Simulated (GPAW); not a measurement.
# HgS (F-43m) in GPAW: further runs

The runs below take HgS through phonons, Fermi surface, dielectric tensor, with PBE+D3(BJ), vdW-DF-cx, PBEsol+D4, vdW-DF2, PBE.

Program: GPAW 26.7.0. These are calculated values, not measurements. Logs are shortened: lines on timing, memory, paths and dates and some standing lists are left out, and cuts for length are marked. The log counts tension as positive stress, the text compression.

## 1. The crystal as given

It takes space group F-43m (No. 216, cubic). The conventional cell has a = 5.852 Å, b = 5.852 Å, c = 5.852 Å, α = 90.00°, β = 90.00°, γ = 90.00°. Around Hg (site symmetry -43m) lie 4 S at 2.53 Å. S (site symmetry -43m) is surrounded by 4 Hg at 2.53 Å.

Measurements of this composition are mostly on another form, of space group No. 152.

## 2. Phonons, PBE+D3(BJ)

The input, run.py:

```python
import json
import numpy as np
import spglib
from ase import Atoms
from ase.calculators.mixing import SumCalculator
from ase.constraints import FixSymmetry
from ase.filters import FrechetCellFilter
from ase.io import read, write
from ase.optimize import BFGS
from dftd3.ase import DFTD3
from phonopy import Phonopy
from phonopy.structure.atoms import PhonopyAtoms
from gpaw import GPAW, PW

atoms = read('HgS.cif')
cell, positions, numbers = spglib.find_primitive(
    (atoms.cell[:], atoms.get_scaled_positions(), atoms.numbers), symprec=1e-4)
atoms = Atoms(numbers, cell=cell, scaled_positions=positions, pbc=True)

calc = GPAW(mode=PW(600),
            xc='PBE',
            kpts={'size': (8, 8, 8), 'gamma': True},
            occupations={'name': 'fermi-dirac', 'width': 0.05},
            nbands=18,
            convergence={'density': 1e-06, 'eigenstates': 1e-09},
            maxiter=150,
            txt='gpaw.txt')
atoms.calc = SumCalculator([calc, DFTD3(method='pbe', damping='d3bj')])
atoms.set_constraint(FixSymmetry(atoms))
BFGS(FrechetCellFilter(atoms), trajectory='relax.traj', logfile='-').run(fmax=0.005, steps=40)
atoms.set_constraint()
energy = atoms.get_potential_energy()
forces = atoms.get_forces()
stress = atoms.get_stress()
calc.write('gs.gpw')
write('result.traj', atoms)
print('Cell:', atoms.cell.cellpar().round(4))
print(atoms.get_scaled_positions().round(5))

def force_constants(scale):
    unit = PhonopyAtoms(symbols=atoms.get_chemical_symbols(), cell=atoms.cell[:] * scale**(1 / 3),
                        scaled_positions=atoms.get_scaled_positions())
    ph = Phonopy(unit, supercell_matrix=np.diag([1, 1, 1]), primitive_matrix=np.eye(3), symprec=1e-4)
    ph.generate_displacements(distance=0.01)
    forces = []
    for i, sc in enumerate(ph.supercells_with_displacements):
        a = Atoms(sc.symbols, cell=sc.cell, scaled_positions=sc.scaled_positions, pbc=True)
        c = GPAW(mode=PW(600),
                 xc='PBE',
                 kpts={'size': (8, 8, 8), 'gamma': True},
                 occupations={'name': 'fermi-dirac', 'width': 0.05},
                 nbands=18,
                 convergence={'density': 1e-06, 'eigenstates': 1e-09},
                 maxiter=150,
                 txt=f'disp-{scale:.3f}-{i:02d}.txt')
        a.calc = SumCalculator([c, DFTD3(method='pbe', damping='d3bj')])
        f = a.get_forces()
        forces.append(f - f.mean(axis=0))
        print(f'displacement {i}: drift', f.mean(axis=0).round(5), flush=True)
    ph.forces = forces
    ph.produce_force_constants()
    ph.symmetrize_force_constants()
    return ph

qpoints = [[0.0, 0.0, 0.0]]
results = {}
for scale in [1.0]:
    ph = force_constants(scale)
    ph.run_qpoints(qpoints)
    nu = ph.qpoints.frequencies * 33.35641  # THz to cm^-1
    results[f'{scale:.3f}'] = nu.tolist()
    for qp, f in zip(qpoints, nu):
        print(scale, np.round(qp, 4), f.round(2))
json.dump(results, open('phonons.json', 'w'))
```

The input, HgS.cif:

```cif
data_HgS
_cell_length_a 5.85170000
_cell_length_b 5.85170000
_cell_length_c 5.85170000
_cell_angle_alpha 90.00000000
_cell_angle_beta 90.00000000
_cell_angle_gamma 90.00000000
_space_group_name_H-M_alt 'F-43m'
_space_group_name_Hall 'F -4 2 3'
_space_group_IT_number 216
loop_
_space_group_symop_operation_xyz
'x,y,z'
'y,-x,-z'
'-x,-y,z'
'-y,x,-z'
'x,-y,-z'
'y,x,z'
'-x,y,-z'
'-y,-x,z'
'z,x,y'
'-z,y,-x'
'z,-x,-y'
'-z,-y,x'
'-z,x,-y'
'z,y,x'
'-z,-x,y'
'z,-y,-x'
'y,z,x'
'-x,-z,y'
'-y,z,-x'
'x,-z,-y'
'-y,-z,x'
'x,z,y'
'y,-z,-x'
'-x,z,-y'
'x,y+1/2,z+1/2'
'y,-x+1/2,-z+1/2'
'-x,-y+1/2,z+1/2'
'-y,x+1/2,-z+1/2'
'x,-y+1/2,-z+1/2'
'y,x+1/2,z+1/2'
'-x,y+1/2,-z+1/2'
'-y,-x+1/2,z+1/2'
'z,x+1/2,y+1/2'
'-z,y+1/2,-x+1/2'
'z,-x+1/2,-y+1/2'
'-z,-y+1/2,x+1/2'
'-z,x+1/2,-y+1/2'
'z,y+1/2,x+1/2'
'-z,-x+1/2,y+1/2'
'z,-y+1/2,-x+1/2'
'y,z+1/2,x+1/2'
'-x,-z+1/2,y+1/2'
'-y,z+1/2,-x+1/2'
'x,-z+1/2,-y+1/2'
'-y,-z+1/2,x+1/2'
'x,z+1/2,y+1/2'
'y,-z+1/2,-x+1/2'
'-x,z+1/2,-y+1/2'
'x+1/2,y,z+1/2'
'y+1/2,-x,-z+1/2'
'-x+1/2,-y,z+1/2'
'-y+1/2,x,-z+1/2'
'x+1/2,-y,-z+1/2'
'y+1/2,x,z+1/2'
'-x+1/2,y,-z+1/2'
'-y+1/2,-x,z+1/2'
'z+1/2,x,y+1/2'
'-z+1/2,y,-x+1/2'
'z+1/2,-x,-y+1/2'
'-z+1/2,-y,x+1/2'
'-z+1/2,x,-y+1/2'
'z+1/2,y,x+1/2'
'-z+1/2,-x,y+1/2'
'z+1/2,-y,-x+1/2'
'y+1/2,z,x+1/2'
'-x+1/2,-z,y+1/2'
'-y+1/2,z,-x+1/2'
'x+1/2,-z,-y+1/2'
'-y+1/2,-z,x+1/2'
'x+1/2,z,y+1/2'
'y+1/2,-z,-x+1/2'
'-x+1/2,z,-y+1/2'
'x+1/2,y+1/2,z'
'y+1/2,-x+1/2,-z'
'-x+1/2,-y+1/2,z'
'-y+1/2,x+1/2,-z'
'x+1/2,-y+1/2,-z'
'y+1/2,x+1/2,z'
'-x+1/2,y+1/2,-z'
'-y+1/2,-x+1/2,z'
'z+1/2,x+1/2,y'
'-z+1/2,y+1/2,-x'
'z+1/2,-x+1/2,-y'
'-z+1/2,-y+1/2,x'
'-z+1/2,x+1/2,-y'
'z+1/2,y+1/2,x'
'-z+1/2,-x+1/2,y'
'z+1/2,-y+1/2,-x'
'y+1/2,z+1/2,x'
'-x+1/2,-z+1/2,y'
'-y+1/2,z+1/2,-x'
'x+1/2,-z+1/2,-y'
'-y+1/2,-z+1/2,x'
'x+1/2,z+1/2,y'
'y+1/2,-z+1/2,-x'
'-x+1/2,z+1/2,-y'
loop_
_atom_site_label
_atom_site_type_symbol
_atom_site_symmetry_multiplicity
_atom_site_Wyckoff_symbol
_atom_site_fract_x
_atom_site_fract_y
_atom_site_fract_z
_atom_site_occupancy
Hg1 Hg 4 a 0.0000000000 0.0000000000 0.0000000000 1
S1 S 4 c 0.2500000000 0.2500000000 0.2500000000 1
```

Potentials or basis: GPAW PAW data sets (gpaw-data 1.2.1), pw.

Started as:

```console
> OMP_NUM_THREADS=1 python run.py
```

gpaw.txt:

```text
__  _  _
 | _ |_)|_||  |
 |__||  | ||/\| - 26.7.0

Input parameters:
  mode=PW(ecut=600.0),
  convergence={'density': 1e-06, 'eigenstates': 1e-09},
  kpts=MonkhorstPack(size=(8, 8, 8), gamma=True),
  maxiter=150,
  nbands=18,
  occupations=Occupations(name='fermi-dirac', width=0.05),
  xc=XC(name='PBE')

Diagonalizing LCAO Hamiltonian
Converting LCAO to pw mode

           S

       Hg

Atoms  # Å, Bohr magnetons
|   | symbol |        x |        y |        z |    initial magnetic moments |
|---|--------|----------|----------|----------|-----------------------------|
| 0 |     Hg | 0.000000 | 0.000000 | 0.000000 | ( 0.0000,  0.0000,  0.0000) |
| 1 |      S | 1.462925 | 1.462925 | 1.462925 | ( 0.0000,  0.0000,  0.0000) |

Unit cell  # Å
| periodic |        x |        y |        z |  lengths |    angles |
|----------|----------|----------|----------|----------|-----------|
|      yes | 0.000000 | 2.925850 | 2.925850 | 4.137777 | 60.000000 |
|      yes | 2.925850 | 0.000000 | 2.925850 | 4.137777 | 60.000000 |
|      yes | 2.925850 | 2.925850 | 0.000000 | 4.137777 | 60.000000 |

Number of symmetries: 24
Symmetry operations  # r_c * U_cc + t_c -> r_c
|    | kind |            matrix            |
|----|------|------------------------------|
|  0 |  E   |  1, 0, 0,  0, 1, 0,  0, 0, 1 |
|  1 |  σ   |  1, 0, 0,  0, 0, 1,  0, 1, 0 |
|  2 |  σ   |  1, 0,-1,  0, 1,-1,  0, 0,-1 |
|  3 |  C3  |  1, 0,-1,  0, 0,-1,  0, 1,-1 |
|  4 |  C3  |  1,-1, 0,  0,-1, 1,  0,-1, 0 |
|  5 |  σ   |  1,-1, 0,  0,-1, 0,  0,-1, 1 |
|  6 |  σ   |  0, 1, 0,  1, 0, 0,  0, 0, 1 |
|  7 |  C3  |  0, 1, 0,  0, 0, 1,  1, 0, 0 |
|  8 |  C2  |  0, 1,-1,  1, 0,-1,  0, 0,-1 |
[... 202 lines left out ...]
Stress tensor  # eV/Ang^3
|         x |         y |         z |
|-----------|-----------|-----------|
| -0.029917 |  0.000000 |  0.000000 |
|  0.000000 | -0.029917 |  0.000000 |
|  0.000000 |  0.000000 | -0.029917 |

Forces  # eV/Ang
|        x |        y |       z |
|----------|----------|---------|
|  0.00000 |  0.00000 | 0.00000 |  # Hg   0
| -0.00000 | -0.00000 | 0.00000 |  # S    1

Interpolating wave functions to new cell

           S

       Hg

Atoms  # Å, Bohr magnetons
|   | symbol |        x |        y |        z |    initial magnetic moments |
|---|--------|----------|----------|----------|-----------------------------|
| 0 |     Hg | 0.000000 | 0.000000 | 0.000000 | ( 0.0000,  0.0000,  0.0000) |
| 1 |      S | 1.467013 | 1.467013 | 1.467013 | ( 0.0000,  0.0000,  0.0000) |

Unit cell  # Å
| periodic |        x |         y |        z |  lengths |    angles |
|----------|----------|-----------|----------|----------|-----------|
|      yes | 0.000000 |  2.934027 | 2.934027 | 4.149340 | 60.000000 |
|      yes | 2.934027 | -0.000000 | 2.934027 | 4.149340 | 60.000000 |
|      yes | 2.934027 |  2.934027 | 0.000000 | 4.149340 | 60.000000 |

Number of symmetries: 24
Symmetry operations  # r_c * U_cc + t_c -> r_c
|    | kind |            matrix            |
|----|------|------------------------------|
|  0 |  E   |  1, 0, 0,  0, 1, 0,  0, 0, 1 |
|  1 |  σ   |  1, 0, 0,  0, 0, 1,  0, 1, 0 |
|  2 |  σ   |  1, 0,-1,  0, 1,-1,  0, 0,-1 |
[... 235 lines left out ...]
|      yes |  2.963461 | -0.000000 | 2.963461 | 4.190966 | 60.000000 |
|      yes |  2.963461 |  2.963461 | 0.000000 | 4.190966 | 60.000000 |

Number of symmetries: 24
Symmetry operations  # r_c * U_cc + t_c -> r_c
|    | kind |            matrix            |
|----|------|------------------------------|
|  0 |  E   |  1, 0, 0,  0, 1, 0,  0, 0, 1 |
|  1 |  σ   |  1, 0, 0,  0, 0, 1,  0, 1, 0 |
|  2 |  σ   |  1, 0,-1,  0, 1,-1,  0, 0,-1 |
|  3 |  C3  |  1, 0,-1,  0, 0,-1,  0, 1,-1 |
|  4 |  C3  |  1,-1, 0,  0,-1, 1,  0,-1, 0 |
|  5 |  σ   |  1,-1, 0,  0,-1, 0,  0,-1, 1 |
|  6 |  σ   |  0, 1, 0,  1, 0, 0,  0, 0, 1 |
|  7 |  C3  |  0, 1, 0,  0, 0, 1,  1, 0, 0 |
|  8 |  C2  |  0, 1,-1,  1, 0,-1,  0, 0,-1 |
[... 147 lines left out ...]
SCF iterations
|iter     | |      energy | eigst |  dens |
|---------|-|-------------|-------|-------|
|iter:   1| |   -5.414241 | -1.25 |       |
|iter:   2| |   -5.403273 | -2.80 | -1.70 |
|iter:   3| |   -5.354951 | -2.99 | -1.75 |
|iter:   4| |   -5.355414 | -4.10 | -2.57 |
|iter:   5| |   -5.355870c| -4.19 | -2.86 |
|iter:   6| |   -5.355874c| -5.76 | -3.94 |
|iter:   7| |   -5.355874c| -6.85 | -4.17 |
|iter:   8| |   -5.355874c| -7.14 | -4.60 |
|iter:   9| |   -5.355874c| -8.92 | -5.48 |
|iter:  10| |   -5.355874c| -9.33c| -5.91 |
|iter:  11| |   -5.355874c|-10.00c| -6.70c|

Converged in 11 steps
Energy contributions relative to reference atoms: (reference = -544013.398625)

Energy contributions:
  Kinetic:          30.853572
  Coulomb:         -25.824800
  Zero:             -2.109282
  External:          0.000000
  Xc:               -8.275040
  Entropy:          -0.000647
  Spinorbit:         0.000000
  ----------------------------
  Free energy:      -5.356198
  Extrapolated:     -5.355874
[... 26 lines left out ...]
Stress tensor  # eV/Ang^3
|         x |         y |         z |
|-----------|-----------|-----------|
| -0.013898 | -0.000000 |  0.000000 |
| -0.000000 | -0.013898 |  0.000000 |
|  0.000000 |  0.000000 | -0.013898 |

Forces  # eV/Ang
|        x |        y |        z |
|----------|----------|----------|
| -0.00000 |  0.00000 |  0.00000 |  # Hg   0
|  0.00000 | -0.00000 | -0.00000 |  # S    1

Interpolating wave functions to new cell

           S

       Hg

Atoms  # Å, Bohr magnetons
|   | symbol |        x |        y |        z |    initial magnetic moments |
|---|--------|----------|----------|----------|-----------------------------|
| 0 |     Hg | 0.000000 | 0.000000 | 0.000000 | ( 0.0000,  0.0000,  0.0000) |
| 1 |      S | 1.482556 | 1.482556 | 1.482556 | ( 0.0000,  0.0000,  0.0000) |

Unit cell  # Å
| periodic |         x |         y |        z |  lengths |    angles |
|----------|-----------|-----------|----------|----------|-----------|
|      yes | -0.000000 |  2.965113 | 2.965113 | 4.193303 | 60.000000 |
|      yes |  2.965113 | -0.000000 | 2.965113 | 4.193303 | 60.000000 |
|      yes |  2.965113 |  2.965113 | 0.000000 | 4.193303 | 60.000000 |

Number of symmetries: 24
Symmetry operations  # r_c * U_cc + t_c -> r_c
|    | kind |            matrix            |
|----|------|------------------------------|
|  0 |  E   |  1, 0, 0,  0, 1, 0,  0, 0, 1 |
|  1 |  σ   |  1, 0, 0,  0, 0, 1,  0, 1, 0 |
|  2 |  σ   |  1, 0,-1,  0, 1,-1,  0, 0,-1 |
|  3 |  C3  |  1, 0,-1,  0, 0,-1,  0, 1,-1 |
|  4 |  C3  |  1,-1, 0,  0,-1, 1,  0,-1, 0 |
|  5 |  σ   |  1,-1, 0,  0,-1, 0,  0,-1, 1 |
|  6 |  σ   |  0, 1, 0,  1, 0, 0,  0, 0, 1 |
|  7 |  C3  |  0, 1, 0,  0, 0, 1,  1, 0, 0 |
|  8 |  C2  |  0, 1,-1,  1, 0,-1,  0, 0,-1 |
[... 147 lines left out ...]
SCF iterations
|iter     | |      energy | eigst |  dens |
|---------|-|-------------|-------|-------|
|iter:   1| |   -5.357244 | -3.64 |       |
|iter:   2| |   -5.357211 | -5.23 | -2.95 |
|iter:   3| |   -5.357070c| -5.47 | -3.00 |
|iter:   4| |   -5.357073c| -6.52 | -3.80 |
|iter:   5| |   -5.357075c| -6.65 | -4.09 |
|iter:   6| |   -5.357075c| -8.44 | -5.21 |
|iter:   7| |   -5.357075c| -9.20c| -5.52 |
|iter:   8| |   -5.357075c| -9.35c| -6.06c|

Converged in 8 steps
Energy contributions relative to reference atoms: (reference = -544013.398625)

Energy contributions:
  Kinetic:          30.739515
  Coulomb:         -25.733923
  Zero:             -2.109235
  External:          0.000000
  Xc:               -8.253108
  Entropy:          -0.000649
  Spinorbit:         0.000000
  ----------------------------
  Free energy:      -5.357400
  Extrapolated:     -5.357075
[... 26 lines left out ...]
Stress tensor  # eV/Ang^3
|         x |         y |         z |
|-----------|-----------|-----------|
| -0.013262 | -0.000000 |  0.000000 |
| -0.000000 | -0.013262 |  0.000000 |
|  0.000000 |  0.000000 | -0.013262 |

Forces  # eV/Ang
|        x |        y |        z |
|----------|----------|----------|
|  0.00000 | -0.00000 | -0.00000 |  # Hg   0
| -0.00000 |  0.00000 |  0.00000 |  # S    1

# Writing to gs.gpw (mode='')
```

Wall time 4.5 min (1 thread of Arm Neoverse V1, shared host); peak memory 0.37 GiB.

Results:

* Free energy: -5.9703 eV
* Relaxed volume: 26.07 Å³/atom
* Relaxed cell: a = 4.193 Å, b = 4.193 Å, c = 4.193 Å, α = 60.00°, β = 60.00°, γ = 60.00°
* Space group after relaxing (to 0.05 Å): F-43m (No. 216)
* Pressure after relaxing: 0.0 GPa
* Band gap on the k mesh: none (metal or under the smearing width)
* Highest phonon frequency at Γ: 173 cm⁻¹
* Dispersion energy per atom: -0.306 eV

Final structure:
```
CELL_PARAMETERS angstrom
0.00000 2.96511 2.96511
2.96511 0.00000 2.96511
2.96511 2.96511 0.00000
ATOMIC_POSITIONS crystal
Hg 0.00000 0.00000 0.00000
S 0.25000 0.25000 0.25000
```

Levels at points of the mesh, in eV from the Fermi level:
| k point | band 10 | band 11 | band 12 | band 13 | band 14 |
| --- | --- | --- | --- | --- | --- |
| (0.00, 0.00, 0.00) | -0.46 | -0.06 | -0.06 | -0.06 | 6.01 |
| (0.50, 0.50, 0.00) | -4.70 | -2.23 | -2.23 | 3.21 | 3.44 |
| (0.50, 0.50, 0.50) | -5.24 | -0.97 | -0.97 | 1.62 | 6.72 |

Phonon frequencies in cm⁻¹ (negative: imaginary):
```tsv
q point	frequencies
(0.000, 0.000, 0.000)	0 0 0 173 173 173
```

Caveat: pairwise dispersion overbinds metals, which lowers pressure and volume. The run has no spin-orbit coupling, so splittings on Hg are missing.

(Part 1 of 3 ends here.)
